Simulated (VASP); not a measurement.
A run of VASP 6.6.1 is set up as follows.

The input INCAR:

```
PREC = Accurate
ENCUT = 500
EDIFF = 1E-6
ISMEAR = 0
SIGMA = 0.02
LREAL = F
LASPH = T
NELM = 60
ALGO = Normal
ISIF = 2
LWAVE = F
LCHARG = F
GGA = PE
NBANDS = 12
```

The input KPOINTS:

```
Automatic mesh
0
Gamma
  4 4 4
```

POSCAR

```
CsH
1.0
    0.0000000000      3.1880000000      3.1880000000
    3.1880000000      0.0000000000      3.1880000000
    3.1880000000      3.1880000000      0.0000000000
Cs H
1 1
Direct
    0.0000000000      0.0000000000      0.0000000000
    0.5000000000      0.5000000000      0.5000000000
```

Potentials or basis: VASP PAW PBE potentials, release 64 (Cs_sv_GW, H_GW).

Command:

```bash
$ cat potpaw_PBE.64/Cs_sv_GW/POTCAR potpaw_PBE.64/H_GW/POTCAR > POTCAR
$ mpirun -np 1 vasp_std > vasp.out
```

(1) Estimate the band gap on the k mesh.

(2) Predict the pressure.

## Answers

(1) 2.33 eV, direct.

(2) 0.1 GPa.

Caveat: the k mesh is coarse (spacing up to 0.43 Å⁻¹), so the values aren't converged; spin-orbit coupling is left out, which moves the levels of the heavy elements.

Cost: the PBE single point behind this (2 atoms in its input) took 7.3 s (wall time) on one MPI rank of AMD EPYC 9R45 (Zen 5). The host was shared with other jobs.
